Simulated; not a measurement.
Input file:

```yaml
crystal:
  lattice:
    - [6.366313, -0.117311, -0.49547]
    - [-0.113798, 6.413205, -0.173353]
    - [-0.47969, -0.159321, 6.709151]
  atoms:
    - { symbol: Hf, position: [0.4980736967, 0.5148641216, 0.11725981] }
    - { symbol: Hf, position: [0.3764386126, 0.963232592, 0.898902302] }
    - { symbol: Hf, position: [0.9769864162, 0.6323214622, 0.1209836977] }
    - { symbol: Hf, position: [0.6521216085, 0.2269587068, 0.57809774] }
    - { symbol: Al, position: [0.089725056, 0.1805417903, 0.1196625357] }
    - { symbol: Al, position: [0.0209973513, 0.9918618115, 0.4485792876] }
    - { symbol: Al, position: [0.8573236022, 0.6588274533, 0.5398542011] }
    - { symbol: Al, position: [0.155014697, 0.3196743766, 0.7825994814] }
    - { symbol: Al, position: [0.2527079268, 0.4128144528, 0.4258608657] }
    - { symbol: Al, position: [0.5034158463, 0.6035003016, 0.7114171421] }
    - { symbol: Al, position: [0.403403549, 0.9014318935, 0.3708432034] }
    - { symbol: Al, position: [0.8437469363, 0.9419408093, 0.8616636369] }
    - { symbol: C, position: [0.6347268747, 0.0502908531, 0.2015713179] }
    - { symbol: C, position: [0.8069287504, 0.4137689847, 0.3438768376] }
    - { symbol: C, position: [0.2421009922, 0.6233697217, 0.8763330637] }
    - { symbol: C, position: [0.6940290134, 0.4146453215, 0.8906426605] }
    - { symbol: C, position: [0.0572538101, 0.7379966206, 0.8029533146] }
    - { symbol: C, position: [0.8144308694, 0.1877775002, 0.2961062392] }
    - { symbol: C, position: [0.6195169308, 0.8664196536, 0.6263009113] }
    - { symbol: C, position: [0.8755537107, 0.2805935281, 0.8829198049] }
    - { symbol: C, position: [0.6803434186, 0.8472479639, 0.113293008] }
    - { symbol: C, position: [0.2863922158, 0.1424136671, 0.5791596788] }
basis:
  ecutwfc: 420
kpoints:
  mp_grid: { grid: [4, 5, 5] }
hamiltonian:
  xc: pbe
scf:
  occupations: { method: gaussian, width: 0.1 }
  n_extra_bands: 11
output:
  forces: true
  stress: true
  eigenvalues: true
  populations: true
  dos:
    method: { smearing: { sigma: 0.1, scheme: gaussian } }
    projected: true
    de: 0.02
  write_density: true
  write_potential: true
  elf: true
  volumetric_format: npy
```

Command:
```bash
dft run input.yaml --threads 2 --pin off --max-ram 5120MiB --backend cpu --events-out ev --progress --plain --runs-dir out
```

The calculation used DFT PBE, scalar-relativistic, plane waves, PAW.

Part of what the program printed, abridged:

```
scf.n_extra_bands = 11 over 84 filled bands (N_el = 168.0): the run solves 95 bands
Pseudopotentials: kind: paw
Pseudopotential: Hf, paw, valence charge 26, recommended cutoff 420 eV (normal)
Pseudopotential: Al, paw, valence charge 3, recommended cutoff 420 eV (normal)
Pseudopotential: C, paw, valence charge 4, recommended cutoff 420 eV (normal)
Functional definition: PBE
Crystal: 22 atoms, lattice volume = 272.116 Å³
Basis set: ecut = 420 eV, 5333 PW (Γ), exchange–correlation on 90×90×90 points (8 copies of the dense FFT grid, shifted against one another)
Bands: 95, of which v1, the nominal top of the filled ones, is band 84 counted from 1 (83 counted from 0)
Symmetry: 1 space group operations
Space group: P1 (ITA 1), of the structure as read, at distance tolerance 6.5e-5 Å
k-points: 51 of 100 (time reversal used)
Initial density: superposition of atomic densities (neutral atoms: chi_scale 0, normalization atom), corrected by the library's trained network
Initial wavefunctions: pseudopotential atomic-orbital guess
Functional: x = pbe(κ = 0.804, μ = 0.21951497), c = pbe(β = 0.06672455)
SCF iter   1: F=—  HF=-69691.320599 eV  |F-HF|=—  |Δ(HF+E_count)|=         —  Δρ=6.66e-3  dr2=1.68e-1  ethr=1.77e-3  ⟨swp⟩=6.0  Hψ=20126  notcnv=0
SCF iter   2: F=—  HF=-69691.301423 eV  |F-HF|=—  |Δ(HF+E_count)|=   1.92e-2  Δρ=3.79e-3  dr2=5.61e-2  ethr=1.00e-4  ⟨swp⟩=1.0  Hψ=5713  notcnv=0
SCF iter   3: F=—  HF=-69691.292179 eV  |F-HF|=—  |Δ(HF+E_count)|=   9.24e-3  Δρ=8.35e-4  dr2=4.14e-3  ethr=3.34e-5  ⟨swp⟩=2.0  Hψ=5977  notcnv=0
SCF iter   4: F=—  HF=-69691.291508 eV  |F-HF|=—  |Δ(HF+E_count)|=   6.72e-4  Δρ=4.05e-4  dr2=6.97e-4  ethr=2.46e-6  ⟨swp⟩=2.0  Hψ=8904  notcnv=0
SCF iter   5: F=—  HF=-69691.291182 eV  |F-HF|=—  |Δ(HF+E_count)|=   3.26e-4  Δρ=2.00e-4  dr2=1.43e-4  ethr=4.15e-7  ⟨swp⟩=2.0  Hψ=8905  notcnv=0
SCF iter   6: F=—  HF=-69691.291155 eV  |F-HF|=—  |Δ(HF+E_count)|=   2.69e-5  Δρ=6.56e-5  dr2=1.89e-5  ethr=8.54e-8  ⟨swp⟩=2.0  Hψ=7540  notcnv=0
SCF iter   7: F=—  HF=-69691.291149 eV  |F-HF|=—  |Δ(HF+E_count)|=   6.41e-6  Δρ=2.14e-5  dr2=1.98e-6  ethr=1.13e-8  ⟨swp⟩=2.0  Hψ=8077  notcnv=0  defer=1
SCF iter   8: F=—  HF=-69691.291149 eV  |F-HF|=—  |Δ(HF+E_count)|=   2.07e-7  Δρ=6.17e-6  dr2=1.67e-7  ethr=1.18e-9  ⟨swp⟩=2.0  Hψ=8151  notcnv=0  defer=1
SCF iter   9: F=—  HF=-69691.291149 eV  |F-HF|=—  |Δ(HF+E_count)|=  8.59e-10  Δρ=3.72e-6  dr2=5.05e-8  ethr=5.95e-11  ⟨swp⟩=13.8  Hψ=40240  notcnv=0
SCF iter  10: F=-69691.291149 eV  HF=-69691.291149 eV  |F-HF|=8.61e-9  |Δ(HF+E_count)|=   5.05e-8  Δρ=1.71e-6  dr2=1.09e-8  ethr=3.01e-11  ⟨swp⟩=8.0  Hψ=33144  notcnv=0
SCF 1 converged in 10 iterations: F = -69691.291149 eV  dr2 = 1.09e-8
SCF converged after 10 iterations
Free energy (F): -69691.291149 eV
Harris-Foulkes:  -69691.291149 eV  (|F-HF|=8.61e-9)
Internal energy: -69691.272742 eV  (E = F + TS)
E sigma→0 (E₀):  -69691.281945 eV
Entropy (-TS):   -0.018407 eV (-0.837 meV/atom)
Fermi energy:    13.082735 eV
--- Per-component energies (eV) ---
  E_band       = -197.378266
  E_kinetic    = 2773.811781
  E_local      = -30234.579769  (includes V_loc(G=0)·N_el)
  E_nonlocal   = -4626.688642
  E_hartree    = 14090.938308
  E_xc         = -2002.414775
  E_vxc        = -1897.740191  (∫ρ·V_xc dr)
  E_paw        = -32436.896237  (= ΣΔE_a)
  E_vpaw       = 5605.942237  (= ΣTr[D̂ρ^β])
  E_aug_tail   = 0.000043  (compensation charges beyond the density's cutoff)
  E_ewald      = -17255.443451
  E_smearing   = -0.018407  (= −TS)
--- Forces (eV/Å), atoms counted from 1 ---
  atom   1  Hf     0.07508956    -0.12411838    -0.06116817
  atom   2  Hf     0.02119581    -0.05937267     0.05807844
  atom   3  Hf     0.20209681    -0.04418468     0.10189026
  atom   4  Hf    -0.04407729     0.20293535    -0.12521637
  atom   5  Al    -0.07585783     0.04415248     0.01495860
  atom   6  Al     0.05942449    -0.01799153    -0.11178105
  atom   7  Al    -0.01404413    -0.05535642     0.04490660
  atom   8  Al    -0.02388281     0.04697602     0.04267175
  atom   9  Al     0.02165012     0.18726479    -0.05695337
  atom  10  Al     0.02612635    -0.12507985    -0.00977949
  atom  11  Al    -0.08970016    -0.18485482     0.01328445
  atom  12  Al     0.02342028     0.00926723     0.04322640
  atom  13  C      0.14949919    -0.13462667     0.01812554
  atom  14  C     -0.07515483     0.09118568     0.04197296
  atom  15  C      0.07489685     0.03128165     0.18388107
  atom  16  C     -0.19944500     0.10029383    -0.04077611
  atom  17  C     -0.08978793    -0.01497522     0.00407293
  atom  18  C     -0.03224730    -0.03062580    -0.08566601
  atom  19  C     -0.05191727     0.08726569    -0.02597939
  atom  20  C      0.09577611    -0.13159602     0.03586828
  atom  21  C     -0.04465489     0.17249003    -0.07714681
  atom  22  C     -0.00840785    -0.05034429    -0.00850053
--- Stress (GPa, compression-positive) ---
       -0.036772      -0.165820       0.278489
       -0.165821       0.439003      -0.148114
        0.278494      -0.148118      -0.384392
  P = ⅓ Tr σ = 0.0059 GPa (0.059 kbar)
--- Band table (eV; the first three rows and the last of 51) ---
  k-point 0: bands = ["-49.2604", "-49.1337", "-49.0346", "-48.8893", "-18.0586", "-17.9949", "-17.9630", "-17.9369", "-17.8758", "-17.8632", "-17.7994", "-17.7597", "-17.6720", "-17.6525", "-17.6037", "-17.5732", "-3.1141", "-1.8975", "-1.1666", "-0.6665", "0.6604", "0.7382", "0.7425", "0.7551", "0.7662", "0.7797", "0.7972", "0.8058", "0.8349", "0.8420", "0.8680", "0.8874", "0.9198", "0.9452", "0.9626", "0.9704", "0.9728", "0.9874", "1.0023", "1.0103", "1.0264", "1.0278", "1.1071", "1.1162", "1.1266", "1.1548", "1.1664", "1.1750", "1.1950", "1.4932", "2.6806", "2.9055", "3.7084", "4.6355", "5.1524", "5.3946", "5.9827", "6.5252", "6.5944", "6.6616", "7.1749", "7.4110", "7.6256", "7.8457", "8 ...
  k-point 1: bands = ["-49.2604", "-49.1337", "-49.0346", "-48.8893", "-18.0591", "-17.9961", "-17.9626", "-17.9363", "-17.8738", "-17.8616", "-17.8026", "-17.7597", "-17.6709", "-17.6539", "-17.6037", "-17.5729", "-3.0743", "-1.9285", "-1.1870", "-0.6825", "0.6691", "0.7379", "0.7433", "0.7552", "0.7659", "0.7796", "0.7968", "0.8065", "0.8358", "0.8435", "0.8692", "0.8874", "0.9202", "0.9453", "0.9626", "0.9705", "0.9730", "0.9879", "1.0034", "1.0121", "1.0263", "1.0280", "1.1066", "1.1167", "1.1260", "1.1551", "1.1657", "1.1744", "1.1947", "1.4814", "2.6279", "2.9496", "3.6914", "4.7229", "5.2110", "5.4178", "5.9613", "6.3649", "6.4919", "6.7904", "7.2613", "7.3977", "7.6391", "7.9231", "8 ...
  k-point 2: bands = ["-49.2604", "-49.1337", "-49.0346", "-48.8893", "-18.0599", "-17.9977", "-17.9621", "-17.9355", "-17.8715", "-17.8571", "-17.8087", "-17.7596", "-17.6687", "-17.6564", "-17.6037", "-17.5723", "-3.0017", "-1.9906", "-1.2191", "-0.7028", "0.6815", "0.7375", "0.7446", "0.7551", "0.7653", "0.7794", "0.7965", "0.8075", "0.8369", "0.8466", "0.8708", "0.8875", "0.9209", "0.9456", "0.9626", "0.9706", "0.9732", "0.9885", "1.0044", "1.0161", "1.0263", "1.0283", "1.1057", "1.1181", "1.1239", "1.1552", "1.1648", "1.1736", "1.1941", "1.4646", "2.5496", "3.0224", "3.6632", "4.8698", "5.1500", "5.5652", "6.0264", "6.1951", "6.4831", "6.7934", "7.1565", "7.4572", "7.7228", "7.9949", "8 ...
  k-point 50: bands = ["-49.2602", "-49.1337", "-49.0349", "-48.8893", "-18.0390", "-17.9978", "-17.9479", "-17.9094", "-17.8765", "-17.8557", "-17.8065", "-17.7406", "-17.6811", "-17.6694", "-17.6616", "-17.5725", "-2.9705", "-1.8203", "-1.3017", "-0.7642", "0.7136", "0.7342", "0.7418", "0.7495", "0.7661", "0.7810", "0.7977", "0.7993", "0.8350", "0.8443", "0.8608", "0.8888", "0.9232", "0.9506", "0.9587", "0.9662", "0.9718", "0.9856", "0.9944", "1.0041", "1.0198", "1.0272", "1.0288", "1.1100", "1.1345", "1.1462", "1.1604", "1.1765", "1.2089", "1.2319", "2.7871", "2.9911", "4.1973", "4.5447", "5.0402", "5.2555", "5.8294", "6.1099", "6.4411", "6.9601", "7.3291", "7.6931", "7.8499", "7.9543", " ...
--- Löwdin populations: 22 sites ---
  site symbol q [e]
     0     Hf     25.2999
     1     Hf     25.2851
     2     Hf     25.2841
     3     Hf     25.3005
     4     Al      2.7725
     5     Al      2.5658
     6     Al      2.4491
     7     Al      2.4159
     8     Al      2.8892
     9     Al      2.4331
    10     Al      2.5257
    11     Al      2.2883
    12      C      4.2810
    13      C      4.5653
    14      C      4.5530
    15      C      4.4891
    16      C      4.6081
    17      C      4.3218
    18      C      4.9485
    19      C      4.6259
    20      C      4.4906
    21      C      4.9152
  spilling = 0.004121 (of n_electrons = 168.000000)
```

The run converged.

It took 2.6 min on 2 threads of Arm Neoverse V2, with other jobs on the host, peak memory 1.2 GiB.

Spin-orbit coupling is left out, which matters for the bands of heavy elements.